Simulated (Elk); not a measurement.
Momentum density of RbBr (Pm-3m)

```
Rb Br
1.0
     4.12608    0.00000    0.00000
     0.00000    4.12608    0.00000
     0.00000    0.00000    4.12608
Rb Br
1 1
Direct
  0.00000 0.00000 0.00000
  0.50000 0.50000 0.50000
```

Conventional cell: a = 4.126 Å, b = 4.126 Å, c = 4.126 Å, α = 90.00°, β = 90.00°, γ = 90.00°. Around Rb (atom 1) lie 8 Br at 3.57 Å. Br (atom 2) is surrounded by 8 Rb at 3.57 Å.

Computed, not measured; unless marked otherwise by PBEsol, all-electron APW+lo in Elk 11.2.3 with local patches, scalar-relativistic. k mesh 8×8×8, Fermi-Dirac smearing of 0.027 eV, RKmax 7.5. Cell and positions are as listed in the database, not relaxed. This phase needn't be the one found at ambient conditions.

The momentum density of the 26 electrons in bands (cores left out) is summed up to 8 bohr⁻¹ and integrated over planes: J(p) = ∬ ρ(p) d²p⊥, in electrons a cell per bohr⁻¹, impulse approximation, no correlation correction.

**Question.** What are the directional profiles (Cartesian directions)?

**Answer.** 

```csv
p (bohr⁻¹),J[100],J[110],J[111]
0.00,9.711,9.698,9.711
0.25,9.350,9.341,9.378
0.50,7.902,7.966,7.827
0.75,5.846,5.768,5.866
1.00,3.634,3.691,3.757
1.25,2.418,2.422,2.339
1.50,1.781,1.754,1.741
1.75,1.399,1.401,1.428
2.00,1.202,1.208,1.208
2.25,1.096,1.095,1.092
2.50,1.013,1.013,1.014
2.75,0.936,0.938,0.941
3.00,0.863,0.861,0.858
3.25,0.786,0.784,0.781
3.50,0.703,0.706,0.709
3.75,0.628,0.629,0.633
4.00,0.558,0.555,0.551
```

**Question.** How many electrons have |p| along the first direction under 4 bohr⁻¹, and how large is the anisotropy?

**Answer.** Twice the area under J[100] is 22.35 (the cutoff trims the planes, and the coarse grid in p adds an error of a per cent or so) of 26; the rest lies at higher momentum, in the tails that orthogonality to the cores and any tightly bound shells give, or beyond the cutoff. Against J[100], the largest difference is J[111] − J[100] near p = 1.00, 0.122, or 1.3 % of J(0).

**Question.** What does TB-mBJ change at p = 0?

**Answer.** J[100](0) goes from 9.711 to 9.570.

Limits of these numbers: this read-out of Elk was held against a second program or published values on a few crystals only; momentum cutoff trims the tails of tight shells.

Run times: of two timed runs behind this (inputs of 2 atoms), the shorter needed 2.8 min of wall time and the longer 2.9 min, on one thread of Arm Neoverse V1. Launch command: `OMP_NUM_THREADS=1 elk`. The hosts were shared, so the times are rough.
